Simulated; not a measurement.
## CdTe: the effect of functional

Crystal: CdTe.

```xyz
4
Lattice="4.5387 0.0000 0.0000 -2.2693 3.9306 0.0000 0.0000 0.0000 7.4472" Properties=species:S:1:pos:R:3 pbc="T T T"
Te    2.2693    1.3102    6.5136
Te    0.0000    2.6204    2.7900
Cd    2.2693    1.3102    3.7263
Cd    0.0000    2.6204    0.0027
```

Measurements of this composition are mostly on another form, of space group No. 216.

The cell isn't the ideal one: volume scaled by 0.94.

Alike in all runs:

```yaml
Program: an electronic-structure code
Task: single point
Potentials_or_basis: all-electron LAPW, scalar-relativistic
Cutoff: 239 eV (chosen from the basis error)
Basis_error_allowed: 0.002 eV/atom
k_mesh: 7 × 7 × 4
Occupations: fermi-dirac, width 0.05 eV
Spin: no spin polarisation
```

One run gave: gap on the mesh 1.42 eV; pressure 2.8 GPa. Which functional did it use?
A. LDA
B. r2SCAN
C. PBEsol

B.

```tsv
functional	gap on the mesh (eV)	pressure (GPa)
LDA	0.62	-0.4
PBEsol	0.77	1.3
r2SCAN	1.42	2.8
```

Caveats: spin-orbit coupling is left out, which moves the levels of the heavy elements.

Wall-clock times with 4 atoms in the input: LDA single point, 32 s; PBEsol single point, 34 s; r2SCAN single point, 36 s. They ran on 2 threads of Arm Neoverse V1. This isn't a like-for-like benchmark. The hosts were shared, so the times are rough. The program was a development build.
